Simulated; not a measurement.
WO2:

```
W O
1.0
     4.86000    0.00000    0.00000
     0.00000    4.86000    0.00000
     0.00000    0.00000    2.77000
W O
2 4
Direct
  0.50000 0.50000 0.50000
  0.00000 0.00000 0.00000
  0.80000 0.20000 0.50000
  0.70000 0.70000 0.00000
  0.20000 0.80000 0.50000
  0.30000 0.30000 0.00000
```

| Item | Value |
| --- | --- |
| Program | unnamed code |
| Task | single point |
| Functional | PBE |
| Potentials or basis | built-in PAW |
| Cutoff | 420 eV (not typed: the program's choice for these potentials) |
| k mesh | 6 × 6 × 10 |
| Occupations | fermi-dirac, width 0.05 eV |
| Spin | no spin polarisation |

On this cell: pressure 20.6 GPa; largest force 3.696 eV/Å; band gap on the k mesh none (metal or under the smearing width).

The same run follows on a disturbed copy (atoms moved at random, drawn with an rms of 0.05 Å):

```
W O
1.0
     4.86000    0.00000    0.00000
     0.00000    4.86000    0.00000
     0.00000    0.00000    2.77000
W O
2 4
Direct
  0.50165 0.49954 0.49846
  0.99756 0.00456 0.00527
  0.79641 0.20534 0.51540
  0.69836 0.68615 0.01237
  0.20332 0.79652 0.48029
  0.29851 0.29568 0.99881
```

Question: What changes?

Answer: The energy (extrapolated to zero smearing) moves by +11.5 meV/atom; pressure 20.9 GPa; largest force 5.244 eV/Å; band gap on the k mesh none (metal or under the smearing width).

Forces in eV/Å, atoms in the order of the input:
```
W   -1.607 -0.813  0.710
W    0.774 -0.846 -0.398
O   -2.375  2.088 -0.604
O    3.543  3.789 -0.767
O    1.947 -2.009  0.964
O   -2.282 -2.211  0.095
```

Stress tensor (GPa, compression positive):
```
18.90  1.12  1.18
 1.12 18.42 -4.41
 1.18 -4.41 25.48
```

Caveats: so large a pressure means that the cell lies far from this level's equilibrium, or that cutoff or potentials fall short (some runs); forces of over 1 eV/Å show positions far from the minimum, so gaps and moduli don't describe the material at rest (some runs).

Cost: of two timed runs behind this (PBE single point; inputs of 6 atoms), the shorter took 3.4 s of wall time and the longer 18 s, on 2 threads of Arm Neoverse V1. Launch command: `dft run input.yaml --threads 2 --pin off --max-ram 5120MiB --backend cpu --events-out ev --progress --plain --runs-dir out`. The hosts were shared, so the times are rough. The program was a development build.
